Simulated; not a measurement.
## Which way does MgCl2 + BeF2 ⇌ MgF2 + BeCl2 run?

Plane-wave DFT with scalar-relativistic PAW potentials, cutoff 420 eV, Γ-centred meshes chosen by cell and gap, Gaussian smearing with energies taken to zero width. Every cell was relaxed (cell and atoms) in a run of its own, within the symmetry of its start. Functional: PBE.

Total energies hold large constants for each element; a whole number of eV per atom of each element is taken off below, which cancels in a balanced reaction.

| compound | lowest structure computed | structures tried | V (Å³/atom) | gap on mesh (eV) | E (eV per formula unit, common shift removed) |
| --- | --- | --- | --- | --- | --- |
| MgCl2 | R-3m | 7 | 26.00 | 5.64 | -6.4123 |
| BeF2 | P6_222 | 5 | 12.58 | 8.10 | -8.7043 |
| MgF2 | P4_2/mnm | 7 | 11.38 | 6.84 | -9.5552 |
| BeCl2 | Ibam | 7 | 29.74 | 6.24 | -5.0799 |

Problem. Work out the reaction energy at 0 K.

Solution. ΔE = E(MgF2) + E(BeCl2) − E(MgCl2) − E(BeF2) = 0.481 eV, or 46 kJ per mole of reaction (80 meV/atom). The left side is lower: Mg takes Cl and Be takes F. Pauling's electronegativities (Mg 1.31, Be 1.57; Cl 3.16, F 3.98) would pair Mg with F, the most ionic bond; the result goes the other way, so matching of sizes, lattice energies or covalent bonding outweigh it. All four are computed as solids; where they are solids at ordinary conditions entropy changes little. A lower structure that wasn't tried would shift the value, and mixed crystals may lie lower than either side.

An odd mesh misses points on the zone edge, so a gap read on it can be too wide. Each cell of BeCl2, MgCl2 holds layers, chains or molecules, and where no dispersion correction was added their binding is poorly described.

Run times: 4 timed runs behind this (PBE cell relaxation; inputs of 3 to 9 atoms) took 16 to 34 s of wall time each, on one thread of Intel Xeon 6975P-C (Granite Rapids) or Intel Xeon Platinum 8488C (Sapphire Rapids), where recorded. Launch command of the longest: `dft run input.yaml --threads 1 --pin off --max-ram 2560MiB --backend cpu --events-out ev --progress --plain --runs-dir out`. Some hosts were shared, and the program was a development build.
